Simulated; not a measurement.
**F interstitial in AlN**

Level of theory: DFT PBE, scalar-relativistic, plane waves, PAW. (420 eV cutoff, 2×2×2 k-mesh, Gaussian smearing of 0.01 eV, collinear spin in charge 0 alone)

Host crystal, relaxed:

```xyz
4
Lattice="3.1302 0.0000 0.0000 -1.5651 2.7108 0.0000 0.0000 0.0000 5.0180" Properties=species:S:1:pos:R:3 pbc="T T T"
Al    1.5651    0.9036    2.5052
Al    0.0000    1.8072    5.0142
N     1.5651    0.9036    4.4197
N     0.0000    1.8072    1.9107
```

Supercell of 48 atoms, rows in host cell vectors: 0 -2 1; 2 2 1; -2 0 1. Atoms relax at the host's cell, keeping the symmetry that the supercell leaves at the site. The cell is small, so energies carry finite-size errors of tenths of an eV. The host's Kohn–Sham gap is 4.03 eV. Atoms are taken from and returned to the elements' standard states. Charged cells are corrected for image charges with the computed static dielectric tensor (mean 8.8) and aligned with the host's potential at far atoms (alignment terms reach 0.25 eV). No band-filling term is added, and the Fermi level counts from the host's valence band top.

Defect: F interstitial set at (0.000, 0.000, 0.208) of the host cell. Before relaxation its nearest neighbours are 3 N at 2.00 Å, 3 Al at 2.09 Å, 3 Al at 2.32 Å.

| charge | E_f at the valence band top (eV) | over the neutral state (eV) | moment (μB) | largest move (Å) | atoms near the site |
| --- | --- | --- | --- | --- | --- |
| 0 | 1.42 | 0.00 | 0.50 | 0.40 | 3 Al at 1.87 Å, 3 N at 2.32 Å, 3 N at 2.33 Å |
| -1 | 1.57 | 0.15 | 0.00 | 0.39 | 3 Al at 1.87 Å, 3 N at 2.32 Å, 3 N at 2.33 Å |

Among the charges computed the stable one is 0 at the valence band top, changing to -1 at 0.15 eV. In charge 0 the cell has partly filled bands: a level of the defect may be part filled, the carrier may sit in the host's bands, or levels may cross between the k points, so transitions that involve it are doubtful. Other sites of the defect weren't tried. Fractional moments come from partly filled bands of the small cell.

Cost: 6 of the runs behind this took 1.9 s to 1.9 min of wall time each (median 5.2 s), on 1 to 4 threads of Arm Neoverse V2 (where recorded). Of these: PBE single point (48 atoms), 6.5 s on 4 threads; PBE relaxation (2 runs, 49 atoms), 26 s to 1.9 min each on 4 threads. Launch command of the longest: `dft run input.yaml --threads 4 --pin off --max-ram 8192MiB --backend cpu --events-out ev --progress --plain --runs-dir out`. This isn't a like-for-like benchmark. Some machines were shared, so the times are rough. The program was a development build.
